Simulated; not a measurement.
# Sn2Pt: pressure up to the limit of the methods

The task here is to estimate one member of a computed series from the others.

The COD entry's cell or inner coordinates are ideal or old and differ from later refinements, so a difference from it is no clean test against experiment.

Program: an electronic-structure code. Level of theory: DFT PBE, with the methods named in each step. These are calculated values, not measurements.

1 further run of the same task is left out (it didn't finish). Runs told in other sessions of the task aren't counted.

## The system as given

Symmetry: Fm-3m, No. 225, cubic system. The conventional cell has a = 6.425 Å, b = 6.425 Å, c = 6.425 Å, α = 90.00°, β = 90.00°, γ = 90.00°. Sn (site symmetry -43m) is surrounded by 4 Pt at 2.78 Å. Around Pt (site symmetry m-3m) lie 8 Sn at 2.78 Å.

Coordinates:

```cif
data_structure
_symmetry_space_group_name_H-M 'Fm-3m'
_symmetry_Int_Tables_number 225
_cell_length_a 6.4250
_cell_length_b 6.4250
_cell_length_c 6.4250
_cell_angle_alpha 90.000
_cell_angle_beta 90.000
_cell_angle_gamma 90.000
_cell_volume 265.23
loop_
_atom_site_label
_atom_site_type_symbol
_atom_site_symmetry_multiplicity
_atom_site_Wyckoff_symbol
_atom_site_fract_x
_atom_site_fract_y
_atom_site_fract_z
_atom_site_occupancy
Sn1 Sn 8 c 0.25000 0.75000 0.75000 1
Pt1 Pt 4 a 0.00000 0.00000 0.00000 1
```

The file gives the conventional cell by its symmetry; the runs use the cell typed in the input.

Whether this phase is the stable one at these pressures isn't tested.

Atoms are numbered in the order of the input: Sn1, Sn2, Pt3.

The first run:

File input.yaml:

```yaml
crystal:
  lattice:
    - [0.0, 3.2125, 3.2125]
    - [3.2125, 0.0, 3.2125]
    - [3.2125, 3.2125, 0.0]
  atoms:
    - { symbol: Sn, position: [0.25, 0.25, 0.25] }
    - { symbol: Sn, position: [0.75, 0.75, 0.75] }
    - { symbol: Pt, position: [0.0, 0.0, 0.0] }
kpoints:
  mp_grid: { grid: [10, 10, 10] }
  band_path:
    path:
      - [0.0, 0.0, 0.0]
      - [0.5, 0.0, 0.5]
      - [0.625, 0.25, 0.625]
      - [0.375, 0.375, 0.75]
      - [0.0, 0.0, 0.0]
      - [0.5, 0.5, 0.5]
      - [0.5, 0.25, 0.75]
      - [0.5, 0.0, 0.5]
    npoints: 14
scf:
  occupations: { method: fermi_dirac, width: 0.05 }
hamiltonian:
  xc: pbe
  pseudopotentials: { kind: all_electron, lapw: { basis_error: 0.001 } }
output:
  forces: true
  stress: true
  eigenvalues: true
  populations: true
```

Command:

```sh
> dft run input.yaml --threads 1 --pin off --max-ram 3072MiB --backend cpu --events-out ev --progress --plain --runs-dir out
```

Among the steps run: The reference volume, LAPW; Volume scaled by 1, crystal datasets; Volume scaled by 0.6, LAPW; Volume scaled by 0.55, LAPW; Volume scaled by 0.45, LAPW; Volume scaled by 0.45, norm-conserving.

One table of the session follows, with a row left open; its other results are not shown here.

```
          method  volume over the first  volume (Å³/atom)  pressure (GPa)
            LAPW                      1            22.102            6.49
            LAPW                    0.6            13.261          220.11
            LAPW                   0.55            12.156          311.94
            LAPW                   0.45             9.946          649.96
             PAW                      1                 ?               ?
             PAW                    0.6            13.261          220.59
             PAW                   0.55            12.156          312.67
             PAW                   0.45             9.946          651.95
crystal datasets                      1            22.102            6.49
 norm-conserving                   0.45             9.946          655.38
```

Q: Estimate the row for PAW, 1 from the others.

The run gave: volume (Å³/atom): 22.102; pressure (GPa): 6.51.

Limits of these values: Rows by PAW come from runs of the same series that aren't printed here. Warnings in the runs' records: gradients without spin orbit, crystal datasets made.

Timing: 10 timed runs behind this (inputs of 3 atoms) took 4.9 s to 2 min of wall time each (median 20 s), on one thread of Arm Neoverse V1. The hosts were shared, and the program was a development build.
